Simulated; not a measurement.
**LaZn5 under changes of volume**

One of the cells (18.356 Å³/atom); the others are scaled copies at fixed shape and fractional positions:

```
CELL_PARAMETERS angstrom
5.46540 0.00000 0.00000
-2.73270 4.73318 0.00000
0.00000 0.00000 4.25740
ATOMIC_POSITIONS crystal
La 0.00000 0.00000 0.00000
Zn 0.00000 0.50000 0.50000
Zn 0.50000 0.50000 0.50000
Zn 0.50000 0.00000 0.50000
Zn 0.66667 0.33333 0.00000
Zn 0.33333 0.66667 0.00000
```

```yaml
Program: an electronic-structure code
Functional: PBE
Potentials_or_basis: built-in PAW
Cutoff: "420 eV (not typed: the program's choice for these potentials)"
k_mesh: 6 × 6 × 6
Occupations: fermi-dirac, width 0.05 eV
Spin: no spin polarisation
```

```tsv
volume (Å³/atom)	energy over the lowest point (meV/atom)	pressure (GPa)
17.254	?	?
17.621	8.49	3.6
17.988	2.38	1.8
18.356	0.00	0.3
18.723	0.94	-1.1
19.090	4.82	-2.3
19.457	11.31	-3.3
```

What does the run at 17.254 Å³/atom give?

Energy over the lowest point 18.78 meV/atom; pressure 5.5 GPa.

Worked out: A Birch-Murnaghan fit of order 3 (a polynomial in V^(-2/3)) to the other rows has its minimum at 18.43 Å³/atom with B0 = V·E''(V) = 71 GPa and B' = 5.0 at fixed shape and positions, which overstates the stiffness. It gives 18.80 meV/atom at 17.254 Å³/atom, against the run's 18.78, and -dE/dV = 5.5 GPa, against 5.5.

Energies are extrapolated to zero smearing.

Cost: 7 timed runs behind this (PBE single point; inputs of 6 atoms) needed 5.3 to 9 s of wall time each (median 5.5 s), on 2 threads of Arm Neoverse V1. Launch command: `dft run input.yaml --threads 2 --pin off --max-ram 5120MiB --backend cpu --events-out ev --progress --plain --runs-dir out`. The hosts were shared, and the program was a development build.
